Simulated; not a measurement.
## A plane-wave run on CuHgSBr

input.yaml

```yaml
crystal:
  lattice:
    - [10.146857, 0.0, 0.0]
    - [0.0, 9.310308, 0.0]
    - [0.0, 0.0, 4.195012]
  atoms:
    - { symbol: Hg, position: [0.25, 0.22347, 0.5] }
    - { symbol: Hg, position: [0.75, 0.77653, 0.5] }
    - { symbol: Br, position: [0.25, 0.9779, 0.0] }
    - { symbol: Br, position: [0.75, 0.0221, 0.0] }
    - { symbol: Hg, position: [0.5, 0.5, 0.5] }
    - { symbol: Hg, position: [0.0, 0.5, 0.5] }
    - { symbol: S, position: [0.4852, 0.2428, 0.5] }
    - { symbol: S, position: [0.5148, 0.7572, 0.5] }
    - { symbol: S, position: [0.9852, 0.7572, 0.5] }
    - { symbol: S, position: [0.0148, 0.2428, 0.5] }
    - { symbol: Br, position: [0.25, 0.5371, 0.0] }
    - { symbol: Br, position: [0.75, 0.4629, 0.0] }
    - { symbol: Cu, position: [0.5758, 0.2064, 0.0] }
    - { symbol: Cu, position: [0.4242, 0.7936, 0.0] }
    - { symbol: Cu, position: [0.0758, 0.7936, 0.0] }
    - { symbol: Cu, position: [0.9242, 0.2064, 0.0] }
  symmetry: { tolerance: 0.0003 }
kpoints:
  mp_grid: { grid: [3, 3, 6], shift: [0, 0, 0] }
magnetization:
  spin_polarized: false
scf:
  occupations: { method: fermi_dirac }
  lower_state_search: "off"
  max_iter: 200
hamiltonian:
  pseudopotentials: { kind: paw }
  xc: pbe
basis:
  ecutwfc: 420
  fft_grid_basis: typed
output:
  forces: true
  stress: true
  eigenvalues: true
  populations: true
  elf: true
  write_potential: true
  volumetric_format: npy
  dos:
    e_range: [-12, 8]
    de: 0.05
    projected: { site_lists: { Br: [Br], Cu: [Cu], Hg: [Hg], S: [S] } }
checkpoint:
  read: saved_state
```

The run starts from an earlier solution of this cell. 

Parts of the output:

```
SCF iter   1: F=—  Δρ=7.04e-4  dr2=1.91e-3
SCF iter   2: F=—  Δρ=5.05e-4  dr2=7.61e-4
SCF iter   3: F=—  Δρ=3.84e-4  dr2=4.92e-4
SCF iter   4: F=—  Δρ=8.02e-5  dr2=3.25e-5
SCF iter   5: F=—  Δρ=2.71e-5  dr2=3.01e-6
SCF iter   6: F=—  Δρ=1.20e-5  dr2=4.85e-7
SCF iter   7: F=-96499.9299 eV  Δρ=4.19e-6  dr2=7.17e-8
Free energy (F): -96499.9299 eV
Harris-Foulkes:  -96499.9299 eV  (|F-HF|=2.09e-8)
Internal energy: -96499.9249 eV  (E = F + TS)
E sigma→0 (E₀):  -96499.9274 eV
Entropy (-TS):   -0.0050 eV (-0.313 meV/atom)
Fermi energy:    7.6391 eV
--- Per-component energies (eV) ---
  E_band       = -4197.0300
  E_kinetic    = 4570.3140
  E_local      = -39000.0357  (includes V_loc(G=0)·N_el)
  E_nonlocal   = 2296.7760
  E_hartree    = 16957.9802
  E_xc         = -2673.2931
  E_vxc        = -2258.0499  (∫ρ·V_xc dr)
  E_paw        = -57862.3584  (= ΣΔE_a)
  E_vpaw       = -3721.9670  (= ΣTr[D̂ρ^β])
  E_aug_tail   = 0.0048  (compensation charges beyond the density's cutoff)
  E_ewald      = -20789.3128
  E_smearing   = -0.0050  (= −TS)
--- Forces (eV/Å), atoms counted from 1 ---
  atom   1  Hg     0.0000    -0.0007     0.0000
  atom   2  Hg     0.0000     0.0007     0.0000
  atom   3  Br     0.0000    -0.3058     0.0000
  atom   4  Br     0.0000     0.3058     0.0000
  atom   5  Hg     0.0000     0.0000     0.0000
  atom   6  Hg     0.0000     0.0000     0.0000
  atom   7  S      0.5878    -0.1497     0.0000
  atom   8  S     -0.5878     0.1497     0.0000
  atom   9  S      0.5878     0.1497     0.0000
  atom  10  S     -0.5878    -0.1497     0.0000
  atom  11  Br     0.0000     0.2360     0.0000
  atom  12  Br     0.0000    -0.2360     0.0000
  atom  13  Cu    -0.1453     0.0247     0.0000
  atom  14  Cu     0.1453    -0.0247     0.0000
  atom  15  Cu    -0.1453    -0.0247     0.0000
  atom  16  Cu     0.1453     0.0247     0.0000
--- Stress (GPa, compression-positive) ---
        0.9263       0.0000       0.0000
        0.0000       0.9202       0.0000
        0.0000       0.0000      -1.2486
  P = ⅓ Tr σ = 0.1993 GPa (1.993 kbar)
--- Löwdin populations: 16 sites ---
  site symbol       q [e]
     0     Hg     19.0059
     1     Hg     19.0059
     2     Br      7.5062
     3     Br      7.5062
     4     Hg     18.9990
     5     Hg     18.9990
     6      S      6.6356
     7      S      6.6356
     8      S      6.6356
     9      S      6.6356
    10     Br      7.6573
    11     Br      7.6573
    12     Cu     18.4650
    13     Cu     18.4650
    14     Cu     18.4650
    15     Cu     18.4650
  spilling = 0.0061 (of n_electrons = 208.0000)
```

Total energies depend on the potentials used, so only differences within one code and one set of settings carry meaning.

Origin: a database entry at a rescaled volume.

Timing: the run behind this (16 atoms in its input) needed 91 s of wall time on one thread (processor not recorded). The program was a development build.
